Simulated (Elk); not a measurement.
# Momentum density of Mo (Im-3m)

```yaml
crystal:
  lattice:
    - [-1.57342, 1.57342, 1.57342]
    - [1.57342, -1.57342, 1.57342]
    - [1.57342, 1.57342, -1.57342]
  atoms:
    - { symbol: Mo, position: [0.00000, 0.00000, 0.00000] }
```

The conventional cell has a = 3.147 Å, b = 3.147 Å, c = 3.147 Å, α = 90.00°, β = 90.00°, γ = 90.00°. Mo (atom 1) is surrounded by 8 Mo at 2.73 Å.

Computed, not measured; unless marked otherwise by PBEsol, all-electron APW+lo in Elk 11.2.3 with local patches, scalar-relativistic. k mesh 12×12×12, Fermi-Dirac smearing of 0.027 eV, RKmax 7.5. Cell and positions are as listed in the database, not relaxed.

The momentum density of the 14 electrons in bands (cores left out) is summed up to 8 bohr⁻¹ and integrated over planes: J(p) = ∬ ρ(p) d²p⊥, in electrons a cell per bohr⁻¹, impulse approximation, no correlation correction.

**Question.** What are the directional profiles (Cartesian directions)?

**Answer.** 

| p (bohr⁻¹) | J[100] | J[110] | J[111] |
| --- | --- | --- | --- |
| 0.00 | 5.105 | 5.360 | 5.586 |
| 0.25 | 5.023 | 5.151 | 5.211 |
| 0.50 | 4.680 | 4.630 | 4.529 |
| 0.75 | 4.121 | 3.992 | 3.947 |
| 1.00 | 3.300 | 3.200 | 3.193 |
| 1.25 | 2.258 | 2.284 | 2.161 |
| 1.50 | 1.510 | 1.492 | 1.615 |
| 1.75 | 0.934 | 0.972 | 0.966 |
| 2.00 | 0.665 | 0.658 | 0.642 |
| 2.25 | 0.468 | 0.456 | 0.457 |
| 2.50 | 0.314 | 0.313 | 0.319 |
| 2.75 | 0.200 | 0.218 | 0.231 |
| 3.00 | 0.157 | 0.161 | 0.155 |
| 3.25 | 0.132 | 0.131 | 0.129 |
| 3.50 | 0.114 | 0.113 | 0.116 |
| 3.75 | 0.100 | 0.101 | 0.102 |
| 4.00 | 0.090 | 0.091 | 0.091 |

**Question.** How many electrons have |p| along the first direction under 4 bohr⁻¹?

**Answer.** Twice the area under J[100] is 13.29 (the cutoff trims the planes, and the coarse grid in p adds an error of a per cent or so) of 14; the rest lies at higher momentum, in the tails that orthogonality to the cores and any tightly bound shells give, or beyond the cutoff.

Keep in mind: this read-out of Elk was held against a second program or published values on a few crystals only; momentum cutoff trims the tails of tight shells; anisotropy of a metal carries mesh noise.

Timing: the Elk run behind this took 53 s of wall time on one thread of Arm Neoverse N1. Command: `OMP_NUM_THREADS=1 elk`. The host was shared with other jobs.
